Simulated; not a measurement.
# CaH2O2 (P-3m1): equation of state with a fit in Python

The task is an equation of state with a fit, for CaH2O2 (P-3m1).

All numbers are computed with an electronic-structure code through its Python package. Level of theory: DFT PBEsol, plane waves, PAW.

### 1 The structure

It takes space group P-3m1 (No. 164, trigonal). Conventional cell: a = 3.589 Å, b = 3.589 Å, c = 4.911 Å, α = 90.00°, β = 90.00°, γ = 120.00°. Around Ca (site symmetry -3m) lie 6 O at 2.37 Å. H (site symmetry 3m) is surrounded by 1 O at 0.95 Å. Around O (site symmetry 3m) lie 1 H at 0.95 Å.

The script holds or builds the structure itself.

### 2 The code

eos_cah2o2.py

```python
"""Equation of state of CaH2O2."""

from dataclasses import dataclass

import dft as az
from ase.eos import EquationOfState
from ase.units import GPa
import numpy as np


@dataclass(frozen=True)
class Options:
    xc: str = "pbesol"
    sigma: float = 0.01
    tolerance: float = 1e-09
    cutoff_ev: int = 500
    mesh: tuple[int, ...] = (12, 12, 6)


cfg = Options()

VECTORS = np.array([
    [3.589, 0.0, 0.0],
    [-1.7945, 3.10817, 0.0],
    [0.0, 0.0, 4.911],
])
SITES = [
    ("Ca", (0.0, 0.0, 0.0)),
    ("H", (1 / 3, 2 / 3, 0.5715)),
    ("H", (2 / 3, 1 / 3, 0.4285)),
    ("O", (1 / 3, 2 / 3, 0.7659)),
    ("O", (2 / 3, 1 / 3, 0.2341)),
]


def crystal_on(cell):
    crystal = az.Crystal(lattice=az.Lattice.of(cell))
    for symbol, position in SITES:
        crystal = crystal.atom(symbol, position)
    return crystal


def main() -> None:
    # scale the volume, keep shape and fractions
    volumes, energies, pressures = [], [], []
    for scale in np.linspace(0.95, 1.07, 5):
        cell = VECTORS * scale ** (1 / 3)
        model = (
            crystal_on(cell).calculation()
            .functional(cfg.xc)
            .occupations(az.OccupationsMethod.FERMI_DIRAC, width=cfg.sigma)
            .scf(tolerance=cfg.tolerance)
            .basis(cfg.cutoff_ev)
            .kpoints(*cfg.mesh)
            .stress()
        )
        data = model.run(threads=1, backend="cpu").report
        volumes.append(abs(np.linalg.det(cell)) / len(SITES))
        energies.append(data["free_energy_ev"] / len(SITES))
        pressures.append(np.trace(data["stress_gpa"]) / 3)
        print(f"V = {volumes[-1]:8.4f} A^3/atom  F = {energies[-1]:.5f} eV/atom  P = {pressures[-1]:8.3f} GPa")

    eos = EquationOfState(volumes, energies, eos="murnaghan")
    v0, e0, bulk = eos.fit()
    print(f"V0 = {v0:.4f} A^3/atom, E0 = {e0:.5f} eV/atom, B = {bulk / GPa:.1f} GPa")
    eos.plot("eos.png")


if __name__ == "__main__":
    main()
```

### 3 The calls as engine input

The package turns the script's settings into the engine's input (first run):

```yaml
crystal:
  lattice:
    - [3.5281577376722035, 0.0, 0.0]
    - [-1.7640788688361018, 3.055478973391087, 0.0]
    - [0.0, 0.0, 4.827746628506043]
  atoms:
    - { symbol: Ca, position: [0.0, 0.0, 0.0] }
    - { symbol: H, position: [0.3333333333333333, 0.6666666666666666, 0.5715] }
    - { symbol: H, position: [0.6666666666666666, 0.3333333333333333, 0.4285] }
    - { symbol: O, position: [0.3333333333333333, 0.6666666666666666, 0.7659] }
    - { symbol: O, position: [0.6666666666666666, 0.3333333333333333, 0.2341] }
basis:
  ecutwfc: 500.0
kpoints:
  mp_grid:
    grid: [12, 12, 6]
hamiltonian:
  xc: pbesol
scf:
  convergence:
    dr2_threshold: 1.0e-09
  occupations:
    method: fermi_dirac
    width: 0.01
output:
  stress: true
```

### 4 The run

Command:

```sh
$ python eos_cah2o2.py
```

What it wrote:

```text
DeckWarning: crystal.lattice, of which some number shows no typed digit to judge by, misses the space group found at crystal.symmetry.tolerance 1.0e-5 by more than rounding, which is why this is a warning: the operation that it misses by the most changes a squared length by the fraction 2.69e-6, and from 1e-6 on that is taken for a strain and not for rounding. The run uses the lattice that is a [...]
DeckWarning: output.stress: scf.convergence.dr2_threshold = 1e-9 eV is looser than the 5e-10 eV advised for a printed stress (1e-10 eV for each atom of the cell: 5). What an SCF threshold leaves in a stress goes as its square root, and in the free energy as the threshold itself, and one threshold admits the most on a small cell: of the crystals measured, under no hybrid functional and no lock of [...]
V =  10.4088 A^3/atom  F = -590.24155 eV/atom  P =    5.318 GPa
V =  10.7375 A^3/atom  F = -590.24906 eV/atom  P =    2.086 GPa
V =  11.0662 A^3/atom  F = -590.25041 eV/atom  P =   -0.696 GPa
V =  11.3949 A^3/atom  F = -590.24646 eV/atom  P =   -3.092 GPa
V =  11.7236 A^3/atom  F = -590.23795 eV/atom  P =   -5.159 GPa
V0 = 10.9792 A^3/atom, E0 = -590.25060 eV/atom, B = 89.5 GPa
```

(Warnings from the package without file and line, shortened, repeats left out.)

It took 10 s on 1 thread of AMD EPYC 9R45 (Zen 5), shared host; peak memory 0.48 GiB.

### 5 What changed from run to run

The engine's inputs for some of the other runs:

Run 2, against run 1:

```diff
@@ -3,3 +3,3 @@
-    - [3.5281577376722035, 0.0, 0.0]
-    - [-1.7640788688361018, 3.055478973391087, 0.0]
-    - [0.0, 0.0, 4.827746628506043]
+    - [3.5649120258931952, 0.0, 0.0]
+    - [-1.7824560129465976, 3.0873091701087914, 0.0]
+    - [0.0, 0.0, 4.878039275330588]
```

Run 4, against run 1:

```diff
@@ -3,3 +3,3 @@
-    - [3.5281577376722035, 0.0, 0.0]
-    - [-1.7640788688361018, 3.055478973391087, 0.0]
-    - [0.0, 0.0, 4.827746628506043]
+    - [3.636229100310616, 0.0, 0.0]
+    - [-1.818114550155308, 3.14907166417176, 0.0]
+    - [0.0, 0.0, 4.9756258321608895]
```

Run 5, against run 1:

```diff
@@ -3,3 +3,3 @@
-    - [3.5281577376722035, 0.0, 0.0]
-    - [-1.7640788688361018, 3.055478973391087, 0.0]
-    - [0.0, 0.0, 4.827746628506043]
+    - [3.670861938031351, 0.0, 0.0]
+    - [-1.8354309690156756, 3.1790646280108397, 0.0]
+    - [0.0, 0.0, 5.023015597010857]
```

### 6 The engine's runs

The 5 runs, in the order started:

```csv
run,volume (Å³/atom),energy from run 3 (meV/atom),pressure (GPa),SCF cycles,CPU time (s)
1,10.409,8.87,5.32,8,1.8
2,10.738,1.36,2.09,8,1.8
3,11.066,0.00,-0.70,8,1.8
4,11.395,3.95,-3.09,8,1.8
5,11.724,12.47,-5.16,8,1.8
```

### 7 Summary of results

```
                      quantity           value
                 runs compared               5
               range of energy  12.47 meV/atom
lowest point, volume (Å³/atom)          11.066
      equilibrium volume (fit)   10.98 Å³/atom
            bulk modulus (fit)          90 GPa
```

A third-order Birch-Murnaghan fit through the 5 points has its minimum at 10.98 Å³ an atom, 0.2 % above the typed cell, with a bulk modulus of 90 GPa and dB/dP = 4.0. From that minimum the energy rises by 9.1 meV an atom on the compressed side and 12.7 meV on the expanded side. Caveats:
- Shape and fractional positions are held along the curve, so the bulk modulus is an upper value where they are free to relax, by a factor of two or more in layered or hydrogen-bonded cells.
- Pressure is positive in compression.
